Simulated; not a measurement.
**BN: stacking-fault energy from two polytypes**

All numbers below come from an electronic-structure code, DFT PBE, scalar-relativistic, plane waves, PAW. All cells share a 420 eV cutoff and Γ-centred k meshes spaced at most about 0.3 Å⁻¹ (2π included). No spin polarisation.

All energies are static (0 K, no zero-point motion).

| form | space group | cell | V (Å³/atom) | gap on mesh (eV) | source |
| --- | --- | --- | --- | --- | --- |
| zinc blende | F-43m (No. 216) | a = 3.625 Å | 5.95 | 4.46 | COD |
| wurtzite | P6_3mc (No. 186) | a = 2.555 Å, c = 4.225 Å | 5.97 | 5.23 | Materials Project, matches COD |

Q: Which stacking is lower, and by how much per atom?

A: The zinc blende form, by 17.2 meV/atom. The wurtzite cell has c/a = 1.654, above the ideal 1.633. A third form lies lower still, hexagonal BN type, P6_3/mmc, by 77 meV/atom.

Q: Estimate the energy of an intrinsic stacking fault in the zinc blende form, counting only the coupling of neighbouring layers.

A: Give each double layer a label, c where its two neighbours sit on different positions and h where they sit on the same. The zinc blende form is all c and the wurtzite form all h, so turning one layer from c to h costs the energy difference per pair of atoms: 17.2 × 2 = 34.4 meV. An intrinsic fault (…ABC|BCA…) holds two h layers, a twin boundary one. One pair of atoms covers A = (√3/2)·a² with a = 2.563 Å (the cubic edge over √2), so A = 5.689 Å². Then γ = 2 × 34.4 meV / 5.689 Å² = 12.09 meV/Å², and with 1 meV/Å² = 16.022 mJ/m² that is 194 mJ/m². A twin boundary costs about half, 97 mJ/m². Couplings to farther layers and the strain of holding the other stacking on the host's lattice are left out.

Kohn–Sham gaps at this level usually fall short of measured ones.
